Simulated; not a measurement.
A relaxation computed with an electronic-structure code, from input to last step.

```yaml
crystal:
  lattice:
    - [5.2086356014, 0.0, 0.0]
    - [0.0, 5.2086356014, 0.0]
    - [0.0, 0.0, 5.2086356014]
  atoms:
    - { symbol: Rb, position: [0.0, 0.0, 0.0] }
    - { symbol: Cd, position: [0.5, 0.5, 0.5] }
    - { symbol: Cl, position: [0.0, 0.5, 0.5] }
    - { symbol: Cl, position: [0.5, 0.0, 0.5] }
    - { symbol: Cl, position: [0.5, 0.5, 0.0] }
basis:
  ecutwfc: 420
kpoints:
  mp_grid: { grid: [6, 6, 6] }
hamiltonian:
  xc: pbe
scf:
  occupations: { method: gaussian, width: 0.02 }
output:
  forces: true
  stress: true
  eigenvalues: true
relax:
  adjacent_minimum: "off"
  f_tol: 0.01
  max_steps: 60
  cell: { stress_tol: 0.1 }
```

```bash
dft run input.yaml --threads 1 --pin off --max-ram 2560MiB --backend cpu --events-out ev --progress --plain --runs-dir out
```

These are results of DFT PBE, scalar-relativistic, plane waves, PAW, not measurements.

Of 4 frames 4 are shown, positions in Å and forces in eV/Å; the SCF threshold varies from step to step. Steps run on the plane waves of an earlier cell, with a Pulay correction in the pressure. The basis is chosen afresh for the last frame, the zero of the energies, and at times for earlier ones too; energy and pressure step there, also at an unchanged geometry.

```xyz
5
Lattice="5.2086 0.0000 0.0000 0.0000 5.2086 0.0000 0.0000 0.0000 5.2086" Properties=species:S:1:pos:R:3:forces:R:3 pbc="T T T" step=1 free_energy_over_end_meV_per_atom=4.77 pressure_GPa=1.35
Rb    0.0000    0.0000    0.0000    0.0000    0.0000    0.0000
Cd    2.6043    2.6043    2.6043    0.0000    0.0000    0.0000
Cl    0.0000    2.6043    2.6043    0.0000    0.0000    0.0000
Cl    2.6043    0.0000    2.6043    0.0000    0.0000    0.0000
Cl    2.6043    2.6043    0.0000    0.0000    0.0000    0.0000
5
Lattice="5.2642 0.0000 0.0000 0.0000 5.2642 0.0000 0.0000 0.0000 5.2642" Properties=species:S:1:pos:R:3:forces:R:3 pbc="T T T" step=2 free_energy_over_end_meV_per_atom=0.30 pressure_GPa=0.27
Rb    0.0000    0.0000    0.0000    0.0000    0.0000    0.0000
Cd    2.6321    2.6321    2.6321    0.0000    0.0000    0.0000
Cl    0.0000    2.6321    2.6321    0.0000    0.0000    0.0000
Cl    2.6321    0.0000    2.6321    0.0000    0.0000    0.0000
Cl    2.6321    2.6321    0.0000    0.0000    0.0000    0.0000
5
Lattice="5.2788 0.0000 0.0000 0.0000 5.2788 0.0000 0.0000 0.0000 5.2788" Properties=species:S:1:pos:R:3:forces:R:3 pbc="T T T" step=3 free_energy_over_end_meV_per_atom=0.10 pressure_GPa=0.02
Rb    0.0000    0.0000    0.0000    0.0000    0.0000    0.0000
Cd    2.6394    2.6394    2.6394    0.0000    0.0000    0.0000
Cl    0.0000    2.6394    2.6394    0.0000    0.0000    0.0000
Cl    2.6394    0.0000    2.6394    0.0000    0.0000    0.0000
Cl    2.6394    2.6394    0.0000    0.0000    0.0000    0.0000
5
Lattice="5.2788 0.0000 0.0000 0.0000 5.2788 0.0000 0.0000 0.0000 5.2788" Properties=species:S:1:pos:R:3:forces:R:3 pbc="T T T" step=4 free_energy_over_end_meV_per_atom=0.00 pressure_GPa=0.02
Rb    0.0000    0.0000    0.0000    0.0000    0.0000    0.0000
Cd    2.6394    2.6394    2.6394    0.0000    0.0000    0.0000
Cl    0.0000    2.6394    2.6394    0.0000    0.0000    0.0000
Cl    2.6394    0.0000    2.6394    0.0000    0.0000    0.0000
Cl    2.6394    2.6394    0.0000    0.0000    0.0000    0.0000
```

It took 12 s on 1 thread of Intel(R) Xeon(R) 6975P-C (Granite Rapids) (shared host), peak memory 0.45 GiB.